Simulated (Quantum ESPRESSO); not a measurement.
The system is GdSe.

```xyz
2
Lattice="0.0000 2.8855 2.8855 2.8855 0.0000 2.8855 2.8855 2.8855 0.0000" Properties=species:S:1:pos:R:3 pbc="T T T"
Gd    0.0000    0.0000    0.0000
Se    2.8855    2.8855    2.8855
```

- Program: Quantum ESPRESSO 7.5
- Task: single point
- Functional: PBEsol
- Potentials or basis: SSSP 1.3 efficiency PBE
- Cutoff: 748 eV
- Density cutoff: 5987 eV
- k mesh: 8 × 8 × 8
- Occupations: fermi-dirac, width 0.05 eV
- Spin: collinear spin, ferromagnetic start
- Starting moments: [7.0, 0.0] μB

On this cell: pressure -0.6 GPa; largest force zero by symmetry; net moment 6.77 μB per cell; site moments Gd +6.77; Se -0.04 μB; band gap on the k mesh none (metal or under the smearing width).

The same run follows on a disturbed copy (atoms moved at random, drawn with an rms of 0.05 Å):

```
CELL_PARAMETERS angstrom
0.00000 2.88550 2.88550
2.88550 0.00000 2.88550
2.88550 2.88550 0.00000
ATOMIC_POSITIONS crystal
Gd 0.00474 0.99135 0.00466
Se 0.50032 0.49997 0.50285
```

Q: What changes?

A: The energy (extrapolated to zero smearing) moves by +1.5 meV/atom; pressure -0.6 GPa; largest force 0.204 eV/Å; net moment 6.77 μB per cell; site moments Gd +6.76; Se -0.04 μB; band gap on the k mesh none (metal or under the smearing width).

Forces in eV/Å, atoms in the order of the input:
```
Gd   0.137 -0.126  0.085
Se  -0.137  0.126 -0.085
```

Caveats: the potentials were made for another functional, which shifts forces and pressure; spin-orbit coupling is left out, which moves the levels of the heavy elements; a cell with one magnetic atom can't hold antiferromagnetic order, which such compounds often take; without U or exact exchange the f levels are misplaced, which can shift volumes.

Cost: of two timed runs behind this (PBEsol single point; inputs of 2 atoms), the shorter took 2.1 min of wall time and the longer 8.3 min, on 2 MPI ranks of Arm Neoverse V1. Launch command of the longer: `OMP_NUM_THREADS=1 mpirun -n 2 pw.x -nk 2 -in pw.in > pw.out`. The hosts were shared with other jobs.
